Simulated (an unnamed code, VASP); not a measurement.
This is a calculation of CuO for the unnamed code.

File input.yaml:

```yaml
crystal:
  lattice:
    - [0.1920988932, -2.2008743899, -2.0700306583]
    - [-2.0463018774, 0.1076939916, -1.9856257566]
    - [2.4145618661, 2.3159196736, -4.4472054935]
  atoms:
    - { symbol: Cu, position: [0.45623224, 0.53068563, 0.48541174] }
    - { symbol: Cu, position: [0.97428428, 0.98586739, 0.0243612] }
    - { symbol: O, position: [0.80166267, 0.74472112, 0.73928024] }
    - { symbol: O, position: [0.26782081, 0.23872587, 0.25094681] }
hamiltonian:
  xc: pbe
  pseudopotentials: { kind: paw, source: jth }
kpoints:
  mp_grid: { grid: [10, 10, 5] }
scf:
  occupations: { method: fermi_dirac, width: 0.05 }
output:
  forces: true
  stress: true
  eigenvalues: true
```

Potentials or basis: JTH PAW.

Command:

```sh
$ dft run input.yaml --threads 2 --pin off --max-ram 5632MiB --backend cpu --events-out ev --progress --plain --runs-dir out
```

Q: Translate it to VASP 6.6.1. Potentials there: VASP PAW PBE potentials, release 64 (Cu, O).

A: As run (the cutoff follows the program's own potentials):

INCAR

```
SYSTEM = CuO
PREC = Accurate ; ENCUT = 520
EDIFF = 1E-7 ; ISMEAR = -1
SIGMA = 0.05 ; LREAL = .False.
LASPH = .True. ; NELM = 100
ALGO = Normal ; ISIF = 2
LWAVE = .False. ; LCHARG = .False.
GGA = PE ; NBANDS = 25
```

The input KPOINTS:

```
regular mesh
0
Gamma
  10 10 5
  0 0 0
```

POSCAR

```
CuO
1.0
    0.1920988932     -2.2008743899     -2.0700306583
   -2.0463018774      0.1076939916     -1.9856257566
    2.4145618661      2.3159196736     -4.4472054935
Cu O
2 2
Direct
    0.4562322400      0.5306856300      0.4854117400
    0.9742842800      0.9858673900      0.0243612000
    0.8016626700      0.7447211200      0.7392802400
    0.2678208100      0.2387258700      0.2509468100
```

Potentials or basis: VASP PAW PBE potentials, release 64 (Cu, O).

Launch:

```console
$ cat potpaw_PBE.64/Cu/POTCAR potpaw_PBE.64/O/POTCAR > POTCAR
$ mpirun -np 1 vasp_std > vasp.out
```

Both were run:

|  | VASP | unnamed code | unnamed code less VASP |
| --- | --- | --- | --- |
| gap on the k mesh at the Fermi level (eV) | none | none | - |
| pressure (GPa) | -8.7 | -8.8 | -0.12 |
| largest component of the traceless stress (GPa) | 7.57 | 7.55 | -0.023 |
| rms of the force components (eV/Å) | 0.613 | 0.605 | -0.0080 |

Atom by atom the forces differ by 0.012 eV/Å (rms over components). A gap of «none» marks a metal or a gap that the smearing closes. The two sets of potentials don't hold the same shells in valence.

Caveats: the run has no spin polarisation; semilocal functionals often make such compounds metallic where correlation or magnetic order opens a gap, which also shifts bond lengths; forces of over 1 eV/Å show positions far from the minimum, so gaps and moduli don't describe the material at rest.

Run times:

|  | unnamed code | VASP |
| --- | --- | --- |
| wall time | 50 s | not given |
| run on | 2 threads | 1 core |
| processor | Arm Neoverse V2 | Intel Xeon 6975P-C (Granite Rapids) |
| launch command | `dft run input.yaml --threads 2 --pin off --max-ram 5632MiB --backend cpu --events-out ev --progress --plain --runs-dir out` | `mpirun -np 1 vasp_std > vasp.out` |

Each run was timed once on a host shared with other jobs, which can slow it. A run may also have computed things that aren't shown. The unnamed code was a development build.
